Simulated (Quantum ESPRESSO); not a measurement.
Runs of Quantum ESPRESSO 7.5 on Te2Au. Symmetry: C2/m, No. 12, monoclinic system. The conventional cell has a = 7.195 Å, b = 4.415 Å, c = 5.070 Å, α = 90.00°, β = 90.04°, γ = 90.00°. Au (site symmetry 2/m) is surrounded by 6 Te at 2.67 to 2.98 Å. Te (site symmetry m) has 3 Au at 2.67 to 2.98 Å as nearest neighbours. 

```tsv
task	level	potentials or basis	U	cell	k mesh	cutoff (eV)	smearing	mixing beta	iterations	form of the LDA correlation	k mesh for the Wannier functions	start of the occupations	gap on the mesh (eV)	pressure (GPa)	largest force (eV/Å)
phonons	PBEsol	GBRV 1.5 PBEsol	-	relaxed	6 × 6 × 4	612	gaussian 0.272 eV	0.5	-	-	-	-	none	0.0	-
Wannier functions	LDA	JTH 2.0 LDA	-	as given	5 × 5 × 4	490	fermi-dirac 0.05 eV	0.5	0	PW92	4 × 4 × 3	-	none	(a)	0.13
phonons	LDA	JTH 2.0 LDA	-	relaxed	6 × 6 × 4	490	gaussian 0.2 eV	0.5	-	PW92	-	-	none	0.0	-
Hubbard U by linear response	LDA+U	JTH 2.0 LDA	Au d U = 2 eV	as given	6 × 6 × 4	490	cold 0.2 eV	0.3	-	PW92	-	default	none	-2.6	0.26
```

Alike in all rows: no spin polarisation.

Problem. Fill in the values left out.

Solution. (a) -3.8.

Caveats: the cutoff is low for these files, which shifts pressure and relaxed volume (some runs); the mesh is thin for the phonons of a metal (some runs); the cell relaxed to another space group than the one typed (some runs); spin-orbit coupling is left out, which moves the levels of the heavy elements (some runs); U without spin polarisation on a metal has little footing (some runs); the U is typed as a test and isn't derived for this compound (some runs).

A k mesh can miss the band edges, and the runs leave out spin-orbit coupling on Au, Te.

A gap of «none» marks a metal or a gap under the smearing width.

Runs at the PBE level aren't shown here.

Run times: 4 timed runs behind this took 4.4 to 30 min of wall time each, on one thread of various Arm Neoverse processors. Among them: LDA phonon run, 21 min; PBEsol phonon run, 28 min. Each time covers all that its run computed. The hosts were shared, so the times are rough.
